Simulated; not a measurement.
CdTe: how strain makes field gradients

```xyz
4
Lattice="4.6333 0.0000 0.0000 -2.3166 4.0125 0.0000 0.0000 0.0000 7.6024" Properties=species:S:1:pos:R:3 pbc="T T T"
Cd    0.0000    2.6750    0.0028
Cd    2.3166    1.3375    3.8040
Te    0.0000    2.6750    2.8481
Te    2.3166    1.3375    6.6494
```

Atom numbers follow the list: Cd1, Cd2, Te3, Te4.

Structure from Materials Project entry mp-12779 (possibly hypothetical), not relaxed further.

Computed with DFT, PBEsol, all-electron PAW with datasets made for the crystal, scalar-relativistic.

Sampling and basis: a Γ-centred 8×8×4 k mesh, Fermi–Dirac smearing of 0.01 eV, cutoff 240 eV (chosen by the program for this cell), no spin polarisation.

The strain is applied along the Cartesian axes of the cell as listed (γ is the engineering shear, twice εxy = εyz = εzx). Fractional coordinates are held (clamped ions).

The columns are Cartesian components of the electric field gradient at the nuclei, in 10²¹ V/m².

No spin–orbit coupling: at heavy atoms the gradients can be off by tens of per cent for that reason.

Only quantities that a quadratic follows smoothly over the whole series are listed; rougher ones are left out.

```
      γ  Vxy at Cd1  Vxy at Te3
-0.0300       -1.57       -1.46
-0.0200       -1.05       -0.98
-0.0100       -0.53       -0.49
 0.0000        0.00        0.00
 0.0100        0.54        0.50
 0.0300        1.63        1.50
```

Q: Fit the series and give the gradient–strain slopes.

A: Least-squares fits y = p0 + p1 x + p2 x² to the rows give Vxy at Cd1: p1 = 53.3, p2 = 32; Vxy at Te3: p1 = 49.4, p2 = 20. The slopes p1 are in 10²¹ V/m² per unit strain, for clamped ions.

Q: One run, at γ = 0.0200, is withheld. Predict its row.

A: The fits give 1.08, 1.00; the run gave 1.08, 1.00.

Cost: 7 timed runs behind this (inputs of 4 atoms) needed 38 to 61 s of wall time each (median 39 s), on one thread of Arm Neoverse V2 or Intel Xeon 6975P-C (Granite Rapids). Launch command: `dft run input.yaml --threads 1 --pin off --max-ram 6144MiB --backend cpu --events-out ev --progress --plain --runs-dir out`. The hosts were shared, so the times are rough. The program was a development build.
